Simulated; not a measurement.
# Fe, one cell by several methods

```
Fe
1.0
     2.43416   -0.01217   -0.01217
    -1.22762    2.11413   -0.00445
    -0.01921   -0.01921    3.84193
Fe
2
Direct
  0.33333 0.66667 0.25000
  0.66667 0.33333 0.75000
```

Atom numbers follow the list: Fe1, Fe2.

The conventional cell has a = 2.424 Å, b = 2.434 Å, c = 3.842 Å, α = 89.43°, β = 89.22°, γ = 60.43°. Around Fe (atom 1) lie 12 Fe at 2.36 to 2.44 Å.

Structure from Materials Project entry mp-136 (possibly hypothetical), not relaxed further. The listed cell was then made from it by scaling, straining or moving an atom.

Spin polarisation is left out, and whether a magnetic state lies lower isn't shown here.

All numbers are computed: DFT, PBE, PAW with the program's default frozen-core files, scalar-relativistic; DFT, PBE, all-electron PAW with datasets made for the crystal, scalar-relativistic; DFT, PBE, all-electron LAPW, scalar-relativistic.

For PAW: a Γ-centred 17×17×10 k mesh, Fermi–Dirac smearing of 0.08 eV, cutoff 420 eV, no spin polarisation. The crystal-made all-electron datasets (AE datasets) take a cutoff of 360 eV at this cell. LAPW targets a basis error of 0.25 meV/atom. The runs share mesh, smearing and spin set-up. Plane-wave (PAW) pressures include the program's estimate of the Pulay term.

Stress and pressure are positive in compression.

The change that made this cell: equal xy, yz and zx engineering shear strains of -1 %.

| quantity | PAW | AE datasets | LAPW |
| --- | --- | --- | --- |
| pressure (GPa) | 11.03 | 10.89 | 10.89 |
| stress xx (GPa) | 10.55 | 10.43 | 10.43 |
| stress yy (GPa) | 10.58 | 10.46 | 10.46 |
| stress zz (GPa) | 11.96 | 11.79 | 11.79 |
| stress yz (GPa) | 1.87 | 1.87 | 1.87 |
| stress xz (GPa) | 1.87 | 1.87 | 1.87 |
| stress xy (GPa) | 2.13 | 2.12 | 2.12 |
| force on Fe1, x (eV/Å) | 0.032 | 0.032 | 0.032 |

PAW's pressure differs from the LAPW value by +0.14 GPa.

Run times: 3 timed runs behind this (inputs of 2 atoms) needed 44 s to 4.7 min of wall time each, on one thread of Intel Xeon Platinum 8375C (Ice Lake). Launch command: `dft run input.yaml --threads 1 --pin off --max-ram 3072MiB --backend cpu --events-out ev --progress --plain --runs-dir out`. The hosts were shared with other jobs. The program was a development build.
